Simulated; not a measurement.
# H₂S: what changed settings do

All trials start from this input:

```yaml
crystal:
  lattice:
    - [0.0, 2.295309, 2.295309]
    - [2.295309, 0.0, 2.295309]
    - [2.295309, 2.295309, 0.0]
  atoms:
    - { symbol: H, position: [0.75, 0.75, 0.75] }
    - { symbol: H, position: [0.25, 0.25, 0.25] }
    - { symbol: S, position: [0.0, 0.0, 0.0] }
basis:
  ecutwfc: 420
kpoints:
  mp_grid: { grid: [6, 6, 6] }
hamiltonian:
  xc: pbe
scf:
  occupations: { method: gaussian, width: 0.1 }
output:
  forces: true
  stress: true
  eigenvalues: true
```

Command:

```bash
dft run input.yaml --threads 1 --pin off --max-ram 1331MiB --backend cpu --events-out ev --progress --plain --runs-dir out
```

The run converges in 6 SCF iterations on 16 irreducible k-points: pressure 1.44 GPa, no gap.

Settings here are deliberately varied, not converged. Each trial's input is given as a difference from the reference's; energies are extrapolated to zero smearing where there is one, and pressure is positive in compression.

**Question.** Trial 1:

```diff
 scf:
-  occupations: { method: gaussian, width: 0.1 }
+  occupations: { method: fermi_dirac, width: "300 K" }
+  mixing: { algorithm: anderson, preconditioner: kerker_dos }
+  max_iter: 62
+magnetization:
+  spin_polarized: true
```

What does the program give?

**Answer.** The run converges in 12 SCF iterations on 16 irreducible k-points: energy 0.19 meV per atom above the reference, pressure 1.48 GPa, no gap, cell moment 0.00 μB. It warns that no starting moments were given; that the state wasn't tested for a lower one.

**Question.** Trial 2:

```diff
 basis:
+  ecutrho_ratio: 12
 hamiltonian:
-  xc: pbe
+  xc: pbesol
```

What does the program give?

**Answer.** The run converges in 6 SCF iterations on 16 irreducible k-points: pressure -1.65 GPa, no gap.

**Question.** Trial 3:

```diff
 scf:
-  occupations: { method: gaussian, width: 0.1 }
+  occupations: { method: tetrahedron_uncorrected }
+  max_iter: 30
+  convergence: { dr2_threshold: "1e-9 eV" }
```

What happens?

**Answer.** The run converges in 8 SCF iterations on 16 irreducible k-points: energy 48.0 meV per atom above the reference, pressure 2.27 GPa, no gap. It warns that the printed bands weren't solved further after the SCF; that the SCF threshold is loose for the stress.

**Question.** Trial 4:

```diff
 kpoints:
-  mp_grid: { grid: [6, 6, 6] }
+  mp_grid: { grid: [6, 7, 5] }
 scf:
+  max_iter: 97
+magnetization:
+  spin_polarized: true
+  initial_magnetization: 12
```

What happens?

**Answer.** The run converges in 19 SCF iterations on 106 irreducible k-points: energy 9.14 meV per atom below the reference, pressure 0.39 GPa, largest force 0.054 eV/Å, no gap, cell moment 0.00 μB. It warns that the starting moments were lost; that the mesh lowers the symmetry.

**Question.** Trial 5:

```diff
 basis:
+  ecutrho_ratio: 3
 hamiltonian:
+  dispersion: d3bj
 scf:
-  occupations: { method: gaussian, width: 0.1 }
+  occupations: { method: fermi_dirac, width: "0.02 Ry" }
+  mixing: { algorithm: anderson, beta: 0.93, ndim: 1 }
+  initial_density: { chi_scale: 0, normalization: atom }
+  max_iter: 93
 output:
-  forces: true
-  stress: true
+  forces: false
+  stress: false
```

What does the program give?

**Answer.** The run converges in 45 SCF iterations on 16 irreducible k-points: no gap. It warns that the density cutoff lies under the recommended one.

**Question.** Trial 6:

```diff
 kpoints:
-  mp_grid: { grid: [6, 6, 6] }
+  mp_grid: { kspacing: 0.98 }
 scf:
-  occupations: { method: gaussian, width: 0.1 }
+  occupations: { method: cold, width: 0.1 }
+accuracy: high
```

What happens?

**Answer.** The run converges in 8 SCF iterations on 4 irreducible k-points: energy 337 meV per atom above the reference, pressure 4.32 GPa, no gap.

**Question.** Trial 7:

```diff
 basis:
-  ecutwfc: 420
+  ecutwfc: "46 Ry"
+  ecutrho_ratio: 6
 kpoints:
-  mp_grid: { grid: [6, 6, 6] }
+  mp_grid: { grid: [4, 4, 4], shift: [0.25, 0.25, 0.25] }
 hamiltonian:
+  hubbard: { sites: [{ species: S, l: p, u_eff: 8.7 }] }
```

How does this run end?

**Answer.** The run converges in 9 SCF iterations on 20 irreducible k-points: pressure 2.78 GPa, largest force 0.208 eV/Å, no gap. It warns that the count of filled bands differs between k-points; that the mesh lowers the symmetry. Under a U the state reached may not be the lowest.

Wall-clock times with 3 atoms in the input: PBE single point (5 runs), 1.5 to 14 s each; PBEsol single point, 2.2 s; PBE+U single point, 4 s; PBE+D3(BJ) single point, 8 s. They ran on one thread (processor not recorded). Each time covers all that its run computed. The program was a development build.
